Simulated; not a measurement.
# Cd2TeSe: a first look

Aim: a quick single point of Cd2TeSe as listed.

Computed with an electronic-structure code (DFT PBEsol, scalar-relativistic, plane waves, PAW, unless a step's input says otherwise).

**1. The system as given**

The structure is tetragonal, space group P-4m2 (No. 115). Conventional cell: a = 4.500 Å, b = 4.500 Å, c = 6.326 Å, α = 90.00°, β = 90.00°, γ = 90.00°. Cd (site symmetry 2mm) is surrounded by 2 Se at 2.69 Å and 2 Te at 2.82 Å. Te (site symmetry -4m2) is surrounded by 4 Cd at 2.82 Å. Se (site symmetry -4m2) is surrounded by 4 Cd at 2.69 Å.

Structure file:

```cif
data_structure
_symmetry_space_group_name_H-M 'P 1'
_symmetry_Int_Tables_number 1
_cell_length_a 4.4999
_cell_length_b 4.4999
_cell_length_c 6.3264
_cell_angle_alpha 90.000
_cell_angle_beta 90.000
_cell_angle_gamma 90.000
_cell_volume 128.10
loop_
_atom_site_label
_atom_site_type_symbol
_atom_site_fract_x
_atom_site_fract_y
_atom_site_fract_z
_atom_site_occupancy
Cd1 Cd 0.50000 0.00000 0.76768 1
Cd2 Cd 0.00000 0.50000 0.23232 1
Te1 Te 0.00000 0.00000 0.50000 1
Se1 Se 0.50000 0.50000 0.00000 1
```

Source of the structure: the Materials Project (structure only).

**2. A first look at the start**

The input, input.yaml:

```yaml
crystal:
  lattice:
    - [4.49985249, 0.0, 0.0]
    - [0.0, 4.49985249, 0.0]
    - [0.0, 0.0, 6.32643334]
  atoms:
    - { symbol: Cd, position: [0.5, 0.0, 0.7676849] }
    - { symbol: Cd, position: [0.0, 0.5, 0.2323151] }
    - { symbol: Te, position: [0.0, 0.0, 0.5] }
    - { symbol: Se, position: [0.5, 0.5, 0.0] }
basis:
  ecutwfc: 420
kpoints:
  mp_grid: { grid: [4, 4, 4] }
hamiltonian:
  xc: pbesol
scf:
  occupations: { method: gaussian, width: 0.1 }
output:
  forces: true
  stress: true
  eigenvalues: true
```

Started as:

```console
> dft run input.yaml --threads 1 --pin off --max-ram 1228MiB --backend cpu --events-out ev --progress --plain --runs-dir out
```

Log:

```text
[... 38 lines left out ...]
SCF 1 converged in 8 iterations: F = -28695.639896 eV  dr2 = 1.08e-8
SCF converged after 8 iterations
Free energy (F): -28695.639896 eV
Harris-Foulkes:  -28695.639896 eV  (|F-HF|=2.63e-8)
Internal energy: -28695.639741 eV  (E = F + TS)
E sigma→0 (E₀):  -28695.639819 eV
Entropy (-TS):   -0.000155 eV (-0.039 meV/atom)
Fermi energy:    7.143912 eV
--- Per-component energies (eV) ---
  E_band       = -1714.094941
  E_kinetic    = 1307.970853
  E_local      = -11994.370993  (includes V_loc(G=0)·N_el)
  E_nonlocal   = -826.936457
  E_hartree    = 5842.555330
  E_xc         = -576.269912
  E_vxc        = -642.584976  (∫ρ·V_xc dr)
  E_paw        = -14481.193110  (= ΣΔE_a)
  E_vpaw       = -1243.282888  (= ΣTr[D̂ρ^β])
  E_aug_tail   = -0.000807  (compensation charges beyond the density's cutoff)
  E_ewald      = -7969.461830
  E_core_change = 2.067185  (= ΣΔE_core)
  E_smearing   = -0.000155  (= −TS)
  E_closure    = 0.000000  (closes the sum)
  Σ components = -28695.639896   (vs F -28695.639896, Δ=0.00e0)
--- Forces (eV/Å), atoms counted from 1 ---
  atom   1  Cd    -0.00000000     0.00000000    -0.02159814
  atom   2  Cd    -0.00000000     0.00000000     0.02159814
  atom   3  Te     0.00000000     0.00000000     0.00000000
  atom   4  Se     0.00000000     0.00000000     0.00000000
  max |Σ_I F_I| component: 1.69e-17 eV/Å
--- Stress (GPa, compression-positive) ---
       -1.204111       0.000000       0.000000
        0.000000      -1.204111       0.000000
       -0.000000       0.000000      -1.377104
  P = ⅓ Tr σ = -1.2618 GPa (-12.618 kbar)
--- Band table (eV; the first three rows and the last of 18) ---
  k-point 0: bands = ["-94.8014", "-94.8014", "-55.9089", "-55.9089", "-55.9001", "-55.9000", "-55.8822", "-55.8822", "-39.9728", "-39.9696", "-39.9588", "-39.9588", "-39.9519", "-28.7925", "-28.7925", "-28.7917", "-28.7715", "-28.7632", "-5.4634", "-3.7251", "-1.0903", "-1.0903", "-1.0832", "-0.9312", "-0.8974", "-0.8974", "-0.8060", "-0.8024", "-0.7580", "-0.4042", "2.8442", "5.0594", "5.0594", "6.8942", "6.9678", "6.9678", "7.3014", "9.7974", "9.9635", "12.0947", "12.1074", "12.1074", "15.0737"]
  k-point 1: bands = ["-94.8014", "-94.8014", "-55.9089", "-55.9089", "-55.9001", "-55.9000", "-55.8822", "-55.8822", "-39.9728", "-39.9696", "-39.9588", "-39.9588", "-39.9519", "-28.7925", "-28.7925", "-28.7917", "-28.7715", "-28.7632", "-5.4483", "-3.7358", "-1.0664", "-1.0664", "-1.0419", "-0.9273", "-0.9273", "-0.9217", "-0.8139", "-0.7978", "-0.7627", "-0.5671", "3.2735", "5.2408", "5.2408", "5.6192", "6.6603", "6.6603", "8.6572", "9.9755", "10.1235", "11.4200", "12.5944", "12.5944", "14.7246"]
  k-point 2: bands = ["-94.8014", "-94.8014", "-55.9089", "-55.9089", "-55.9001", "-55.9000", "-55.8822", "-55.8822", "-39.9728", "-39.9696", "-39.9588", "-39.9588", "-39.9519", "-28.7925", "-28.7925", "-28.7917", "-28.7715", "-28.7632", "-5.4329", "-3.7470", "-1.0200", "-1.0200", "-0.9795", "-0.9795", "-0.9373", "-0.9345", "-0.8142", "-0.7914", "-0.7692", "-0.7651", "4.1134", "4.5095", "5.5333", "5.5333", "6.2543", "6.2543", "9.8310", "9.9243", "10.4558", "10.6789", "13.5153", "13.5153", "14.0007"]
  k-point 17: bands = ["-94.8014", "-94.8014", "-55.9090", "-55.9089", "-55.9001", "-55.9001", "-55.8823", "-55.8822", "-39.9727", "-39.9696", "-39.9588", "-39.9588", "-39.9518", "-28.7927", "-28.7927", "-28.7912", "-28.7703", "-28.7635", "-5.2323", "-3.4741", "-0.9847", "-0.9494", "-0.9494", "-0.9039", "-0.8294", "-0.8294", "-0.8005", "-0.8005", "-0.4241", "-0.2166", "2.9114", "2.9114", "4.7123", "4.7350", "4.7350", "4.8883", "11.2802", "11.2802", "11.5471", "11.9667", "12.6820", "12.8627", "13.8680"]
```

Wall time 13 s (1 thread of an x86-64 CPU, shared host); peak memory 0.53 GiB.

**3. Summary of results**

| quantity | value |
| --- | --- |
| probe | converged |
| probe: pressure, largest force, gap | -1.3 GPa, 0.02 eV/Å, 0.33 eV |

Only the probe's values stand, at the starting geometry and on a coarse mesh. These runs have no spin-orbit coupling; with Te it would split and shift bands.

These are semilocal Kohn-Sham gaps, which aren't the measured quantity. Such gaps usually fall short of the measured ones; spin-orbit coupling, left out here, narrows gaps with Te, so the two errors partly cancel.
